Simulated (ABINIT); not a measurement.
Crystal: ScS.

```
Sc S
1.0
     0.00000    2.58300    2.58300
     2.58300    0.00000    2.58300
     2.58300    2.58300    0.00000
Sc S
1 1
Cartesian
  2.5830 2.5830 2.5830
  0.0000 0.0000 0.0000
```

Base run:

* Program: ABINIT 10.8.3 (patched build)
* Functional: PBEsol
* Potentials or basis: JTH PAW PBE v2.0
* Cutoff: 544 eV
* k mesh: 9 × 9 × 9
* Occupations: fermi-dirac, width 0.05 eV
* Spin: no spin polarisation

Its results: band gap on the k mesh none (metal or under the smearing width); pressure -1.1 GPa.

Task: After a change of settings the same cell gave: band gap on the k mesh none (metal or under the smearing width); pressure 3.0 GPa. Which change was it?
A. functional from PBEsol to RPBE
B. k mesh from 9 × 9 × 9 to 7 × 7 × 7
C. functional from PBEsol to WC
D. functional from PBEsol to PW91

Result: D.

PW91 binds less tightly than PBEsol, so the same cell stands under more pressure.

Caveats: the PAW data sets were made with another functional, which shifts forces and pressure a little.

Runs at the PBE level aren't shown here.

Run times: 10 timed runs behind this (inputs of 2 atoms) took 9.8 s to 6.2 min of wall time each (median 61 s), on one thread of Arm Neoverse V1 or Arm Neoverse V2. The hosts were shared with other jobs.
